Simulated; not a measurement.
# Moving the pressure in Cr3As

The cell as given:

```cif
data_structure
_symmetry_space_group_name_H-M 'I4/mmm'
_symmetry_Int_Tables_number 139
_cell_length_a 3.4714
_cell_length_b 3.4714
_cell_length_c 8.1813
_cell_angle_alpha 90.000
_cell_angle_beta 90.000
_cell_angle_gamma 90.000
_cell_volume 98.59
loop_
_atom_site_label
_atom_site_type_symbol
_atom_site_symmetry_multiplicity
_atom_site_Wyckoff_symbol
_atom_site_fract_x
_atom_site_fract_y
_atom_site_fract_z
_atom_site_occupancy
As1 As 2 a 0.00000 0.00000 0.00000 1
Cr1 Cr 2 b 0.50000 0.50000 0.00000 1
Cr2 Cr 4 d 0.50000 0.00000 0.25000 1
```

The cell comes from a database or a generator and needn't be the stable form of this composition.

Kept alike: task relaxation of cell and atoms; functional PBEsol; k mesh 11 × 11 × 11; occupations fermi-dirac, width 0.05 eV; collinear spin, ferromagnetic start. Program: an electronic-structure code, all-electron LAPW, scalar-relativistic. The mesh is that of the run's cell of 4 atoms. No spin-orbit coupling.

```tsv
pressure, P (GPa)	volume (Å³/atom)	largest site moment (μB)
0	11.814	0.90
5	11.570	?
10	11.352	0.75
20	10.973	0.60
```

The relaxations keep at least the cell's symmetry (I4/mmm). For a metal such a mesh leaves the last digits unconverged. The runs follow the start's structure, whether or not it is the stable one at these pressures. P is the pressure aimed at, which the runs meet within some hundredths to tenths of a GPa. The runs hold the magnetic state that their start led to, which needn't be the lowest. Site moments count inside each atom's sphere or projector.

Problem. Fit the rows shown and predict the run at 5 GPa.

Solution. A least-squares line through the rows shown is largest site moment = -0.015 P + 0.9 (largest miss 0.000); at P = 5 it gives 0.83 μB. The run gave: largest site moment 0.82 μB.

Run times: 4 timed runs behind this (PBEsol cell relaxation; inputs of 4 atoms) needed 6.7 to 7.9 min of wall time each, on 4 threads of Intel Xeon at 2.5 GHz (Skylake/Cascade Lake). Launch command: `dft run input.yaml --threads 4 --pin off --max-ram 12288MiB --backend cpu --events-out ev --progress --plain --runs-dir out`. The hosts were shared with other jobs. The program was a development build.
